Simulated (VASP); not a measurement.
# K2S (Fm-3m) in VASP: settings compared, part 2 of 2

VASP 6.6.1. The steps go on from the part before.

## 3. Single point, HSE(alpha, omega)

Contents of POSCAR:

```
K2S
1.0
    0.0000000000      3.7069394613      3.7069394613
    3.7069394613      0.0000000000      3.7069394613
    3.7069394613      3.7069394613      0.0000000000
K S
2 1
Direct
    0.2500000000      0.2500000000      0.2500000000
    0.7500000000      0.7500000000      0.7500000000
    0.0000000000      0.0000000000      0.0000000000
```

Contents of INCAR.step1:

```
ALGO = Normal
EDIFF = 1E-5
ENCUT = 520
GGA = PE
ISIF = 2
ISMEAR = -1
LASPH = True
LCHARG = False
LREAL = False
LWAVE = True
NELM = 60
PREC = Accurate
SIGMA = 0.05
```

Contents of INCAR.step2:

```
AEXX = 0.25
ALGO = Normal
EDIFF = 1E-7
ENCUT = 520
GGA = PE
HFSCREEN = 0.4
ISIF = 2
ISMEAR = -1
ISTART = 1
LASPH = True
LCHARG = False
LHFCALC = True
LREAL = False
LWAVE = False
NELM = 60
PREC = Accurate
PRECFOCK = Fast
SIGMA = 0.05
```

Contents of KPOINTS:

```
k-points
0
Gamma
  3 3 3
```

Potentials or basis: VASP PAW PBE potentials, release 64 (K_sv, S).

Run with:

```sh
$ cat potpaw_PBE.64/K_sv/POTCAR potpaw_PBE.64/S/POTCAR > POTCAR
$ cp INCAR.step1 INCAR
$ mpirun -np 1 vasp_std > vasp.out
$ cp INCAR.step2 INCAR
$ mpirun -np 1 vasp_std > vasp.out
```

OUTCAR:

```text
AEXX = 0.25
   EDIFF = 1E-7
   ENCUT = 520
   GGA = PE
   HFSCREEN = 0.4
   ISIF = 2
   ISMEAR = -1
   ISTART = 1
   LASPH = True
   LHFCALC = True
   LREAL = False
   NELM = 60
   PREC = Accurate
   PRECFOCK = Fast

 ion  position               nearest neighbor table
   1  0.250  0.250  0.250-   3 3.21   3 3.21   3 3.21   3 3.21   2 3.71   2 3.71   2 3.71   2 3.71
                             2 3.71   2 3.71
   2  0.750  0.750  0.750-   3 3.21   3 3.21   3 3.21   3 3.21   1 3.71   1 3.71   1 3.71   1 3.71
                             1 3.71   1 3.71
   3  0.000  0.000  0.000-   1 3.21   2 3.21   2 3.21   2 3.21   2 3.21   1 3.21   1 3.21   1 3.21

  LATTYP: Found a face centered cubic cell.
 ALAT       =     7.4138789226

  Lattice vectors:

 A1 = (   0.0000000000,   3.7069394613,   3.7069394613)
 A2 = (   3.7069394613,   0.0000000000,   3.7069394613)
 A3 = (   3.7069394613,   3.7069394613,   0.0000000000)

Analysis of symmetry for initial positions (statically):
=====================================================================
 Subroutine PRICEL returns:
 Original cell was already a primitive cell.

 Routine SETGRP: Setting up the symmetry group for a
 face centered cubic supercell.

 Subroutine GETGRP returns: Found 48 space group operations
 (whereof 48 operations were pure point group operations)
 out of a pool of 48 trial point group operations.

The static configuration has the point symmetry O_h .

Analysis of symmetry for dynamics (positions and initial velocities):
=====================================================================
 Subroutine PRICEL returns:
 Original cell was already a primitive cell.

 Routine SETGRP: Setting up the symmetry group for a
 face centered cubic supercell.

 Subroutine GETGRP returns: Found 48 space group operations
 (whereof 48 operations were pure point group operations)
 out of a pool of 48 trial point group operations.

The dynamic configuration has the point symmetry O_h .

 Subroutine INISYM returns: Found 48 space group operations
 (whereof 48 operations are pure point group operations),
 and found     1 'primitive' translations

----------------------------------------------------------------------------------------

                                     Primitive cell

  volume of cell :     101.8771

  direct lattice vectors                    reciprocal lattice vectors
     0.000000000  3.706939461  3.706939461    -0.134882160  0.134882160  0.134882160
     3.706939461  0.000000000  3.706939461     0.134882160 -0.134882160  0.134882160
     3.706939461  3.706939461  0.000000000     0.134882160  0.134882160 -0.134882160

  length of vectors
     5.242404061  5.242404061  5.242404061     0.233622753  0.233622753  0.233622753

  position of ions in fractional coordinates (direct lattice)
     0.250000000  0.250000000  0.250000000
     0.750000000  0.750000000  0.750000000
     0.000000000  0.000000000  0.000000000

  ion indices of the primitive-cell ions
   primitive index   ion index
                 1           1
                 2           2
                 3           3

[... 31 lines left out ...]
 -0.333333  0.333333  0.000000     12.000000
   k-points           NKPTS =      4   k-points in BZ     NKDIM =     27   number of bands    NBANDS=     16
   number of dos      NEDOS =    301   number of ions     NIONS =      3
   total plane-waves  NPLWV =  64000
   dimension x,y,z NGX =    40 NGY =   40 NGZ =   40
   dimension x,y,z NGXF=    80 NGYF=   80 NGZF=   80
   ions per type =               2   1
   NGX,Y,Z   is equivalent  to a cutoff of  12.68, 12.68, 12.68 a.u.
   NGXF,Y,Z  is equivalent  to a cutoff of  25.37, 25.37, 25.37 a.u.
 SYSTEM =  unknown system
   PREC   = accura    normal or accurate (medium, high low for compatibility)
   ISTART =      1    job   : 0-new  1-cont  2-samecut
   ICHARG =      0    charge: 1-file 2-atom 10-const
   ISPIN  =      1    spin polarized calculation?
   LNONCOLLINEAR =      F non collinear calculations
   LSORBIT =      F    spin-orbit coupling
   LASPH  =      T    aspherical Exc in radial PAW
   ENCUT  =  520.0 eV  38.22 Ry    6.18 a.u.   9.75  9.75  9.75*2*pi/ulx,y,z
   NELM   =     60;   NELMIN=  2; NELMDL=  0     # of ELM steps
   EDIFF  = 0.1E-06   stopping-criterion for ELM
   LREAL  =      F    real-space projection
   EDIFFG = 0.1E-05   stopping-criterion for IOM
   NSW    =      0    number of steps for IOM
   IBRION =     -1    ionic relax: 0-MD 1-quasi-New 2-CG
   NFREE  =      0    steps in history (QN), initial steepest desc. (CG)
   ISIF   =      2    stress and relaxation
   ISYM   =      3    0-nonsym 1-usesym 2-fastsym
   POTIM  = 0.5000    time-step for ionic-motion
   TEBEG  =    0.0;   TEEND  =   0.0 temperature during run
   PSTRESS=    0.0 pullay stress
   NELECT =      24.0000    total number of electrons
   NUPDOWN=      -1.0000    fix difference up-down
   EMIN   =  10.00;   EMAX   =-10.00  energy-range for DOS
   EFERMI =   0.00;   METHOD = LEGACY
   ISMEAR =    -1;   SIGMA  =   0.05  broadening in eV -4-tet -1-fermi 0-gaus
   EFERMI_NEDOS =   21; number of points for ismear=-14 and -15
   IALGO  =     38    algorithm
   IMIX   =      1    mixing-type and parameters
     AMIX     =   0.40;   BMIX     =  1.00
     AMIX_MAG =   1.60;   BMIX_MAG =  1.00
  volume/ion in A,a.u.               =      33.96       229.17
  Fermi-wavevector in a.u.,A,eV,Ry     =   1.011082  1.910668 13.909059  1.022287
  Thomas-Fermi vector in A             =   2.144110
   LORBIT       =      0    0 simple, 1 ext, 2 COOP (PROOUT), +10 PAW based schemes
   GGA     = PE    functional components
   LHFCALC =     T    Hartree Fock is set to
   PRECFOCK=fast      Normal, Fast or Accurate (Low or Medium for compatibility)
   ENCUT4O =  -1.0   cutoff for four orbital integrals eV
   NKREDX  =     1    reduce k-point grid by
   NKREDY  =     1    reduce k-point grid by
   NKREDZ  =     1    reduce k-point grid by
   AEXX    =    0.2500 exact exchange contribution
   HFSCREEN=    0.4000 screening length (either q_TF or 0.3 A-1)
   HFSCREENC=   0.4000 screening length for correlation (either q_TF or 0.3 A-1)
   ENCUTFOCK=  -1.0 apply spherical cutoff to Coloumb kernel
   IVDW    =     0    specifies the selected vdW correction
   LEPSILON=     F    determine dielectric tensor
   LRPA    =     F    only Hartree local field effects (RPA)
 non-spin polarized calculation
  energy-cutoff  :      520.00
  volume of cell :      101.88
 maximum number of plane-waves:      2761
  NGX = 24; NGY = 24; NGZ = 24

 number of electron      23.9999997 magnetization

 Free energy of the ion-electron system (eV)
  ---------------------------------------------------
  ext. energy  EPLUGINS =         0.00000000
  ---------------------------------------------------
  free energy    TOTEN  =       -10.33038985 eV

  energy without entropy =      -10.33038985  energy(sigma->0) =      -10.33038985

 E-fermi :   0.4298     XC(G=0):  -6.3932

 val. band max:       -0.8174203010   @ k =  -0.3333   0.3333   0.0000
 cond. band min:       2.1344510457   @ k =   0.0000   0.0000   0.0000
 fundamental gap:      2.9518713467
 Fermi energy:         0.4297775052

 k-point     1 :       0.0000    0.0000    0.0000
  band No.  band energies     occupation
      1     -32.2191      2.00000
      2     -32.1367      2.00000
      3     -14.5059      2.00000
      4     -14.5058      2.00000
      5     -14.5058      2.00000
      6     -14.2712      2.00000
[... 53 lines left out ...]
      3     -14.6745      2.00000
      4     -14.5247      2.00000
      5     -14.4955      2.00000
      6     -14.3176      2.00000
[... 8 lines left out ...]
     15       6.1760      0.00000
     16       6.2440      0.00000

------------------------ aborting loop because EDIFF is reached ----------------------------------------

  FORCE on cell =-STRESS in cart. coord.  units (eV):
  Direction    XX          YY          ZZ          XY          YZ          ZX
  --------------------------------------------------------------------------------------
  -------------------------------------------------------------------------------------
  Total        0.0949709      0.0949709      0.0949709     -0.0000000     -0.0000000      0.0000000
  in kB        1.4935672      1.4935672      1.4935672     -0.0000000     -0.0000000      0.0000000
  external PRESSURE =       1.4935672 kB  Pullay stress =       0.0000000 kB

 VOLUME and BASIS-vectors are now :
 -----------------------------------------------------------------------------
  energy-cutoff  :      520.00
  volume of cell :      101.88
      direct lattice vectors                 reciprocal lattice vectors
     0.000000000  3.706939461  3.706939461    -0.134882160  0.134882160  0.134882160
     3.706939461  0.000000000  3.706939461     0.134882160 -0.134882160  0.134882160
     3.706939461  3.706939461  0.000000000     0.134882160  0.134882160 -0.134882160

 POSITION                                       TOTAL-FORCE (eV/Angst)
 -----------------------------------------------------------------------------------
      1.85347      1.85347      1.85347        -0.000000     -0.000000     -0.000000
      5.56041      5.56041      5.56041         0.000000      0.000000      0.000000
      0.00000      0.00000      0.00000        -0.000000     -0.000000      0.000000
 -----------------------------------------------------------------------------------
    total drift:                               -0.000000     -0.000000     -0.000000

  FREE ENERGIE OF THE ION-ELECTRON SYSTEM (eV)
  ---------------------------------------------------
  free  energy   TOTEN  =       -10.3303898458 eV

  energy  without entropy=      -10.3303898458  energy(sigma->0) =      -10.33038985
```

Wall time 2.4 min (1 thread of Intel Xeon Platinum 8488C (Sapphire Rapids), shared host); peak memory 0.33 GiB.

What came out:

```
Free energy            : -10.3304 eV
Pressure               : 0.1 GPa
Band gap on the k mesh : 2.95 eV, indirect (least direct gap 3.11 eV)
```

Levels at points of the mesh, in eV from the valence-band top:
```tsv
k point	band 10	band 11	band 12	band 13	band 14	band 15
(0.00, 0.00, 0.00)	-0.16	-0.16	-0.16	2.95	6.24	6.24
```

Caveat: the k mesh is coarse (spacing up to 0.49 Å⁻¹), so the values aren't converged, least of all with exact exchange; the PAW data sets were made with another functional, which shifts forces and pressure a little; an odd mesh through Γ misses points on the zone boundary, where band edges often lie.

## 4. Single point, HSE(alpha, omega)

POSCAR is that of step 3.

INCAR.step1 is that of step 3.

INCAR.step2: that of step 3 with these lines changed.

```diff
@@ -5,3 +5,3 @@
 GGA = PE
-HFSCREEN = 0.4
+HFSCREEN = 0.6
 ISIF = 2
```

KPOINTS is that of step 3.

Run with:

```sh
$ cat potpaw_PBE.64/K_sv/POTCAR potpaw_PBE.64/S/POTCAR > POTCAR
$ cp INCAR.step1 INCAR
$ mpirun -np 1 vasp_std > vasp.out
$ cp INCAR.step2 INCAR
$ mpirun -np 1 vasp_std > vasp.out
```

Wall time 2.3 min (1 thread of Intel Xeon Platinum 8488C (Sapphire Rapids), shared host); peak memory 0.33 GiB.

The run converged. Its results:

| Property | Result |
| --- | --- |
| Free energy | -10.0014 eV |
| Pressure | 0.2 GPa |
| Band gap on the k mesh | 2.73 eV, indirect (least direct gap 2.89 eV) |

Levels at points of the mesh, in eV from the valence-band top:
| k point | band 8 | band 9 | band 10 | band 11 | band 12 | band 13 | band 14 | band 15 | band 16 |
| --- | --- | --- | --- | --- | --- | --- | --- | --- | --- |
| (0.00, 0.00, 0.00) | -13.30 | -10.27 | -0.16 | -0.16 | -0.16 | 2.73 | 5.95 | 5.95 | 7.99 |

Caveat: the k mesh is coarse (spacing up to 0.49 Å⁻¹), so the values aren't converged, least of all with exact exchange; the PAW data sets were made with another functional, which shifts forces and pressure a little; an odd mesh through Γ misses points on the zone boundary, where band edges often lie.

## 5. The runs side by side

```tsv
screening parameter	gap on the mesh (eV)	pressure (GPa)
0.3	3.12	0.1
0.4	2.95	0.1
0.6	2.73	0.2
```

Alike in all rows: task single point; level HSE(alpha, omega); potentials or basis VASP PAW PBE potentials, release 64 (K_sv, S); no spin polarisation; cell as given; k mesh 3 × 3 × 3; cutoff (eV) 520; smearing fermi-dirac 0.05 eV; the mesh is coarse, so values aren't converged.

Caveats: all runs use coarse meshes; the PAW data sets were made with another functional, which shifts forces and pressure a little; an odd mesh through Γ misses points on the zone boundary, where band edges often lie.

Total energies depend on the potentials used, so only differences within one code and one set of settings carry meaning.
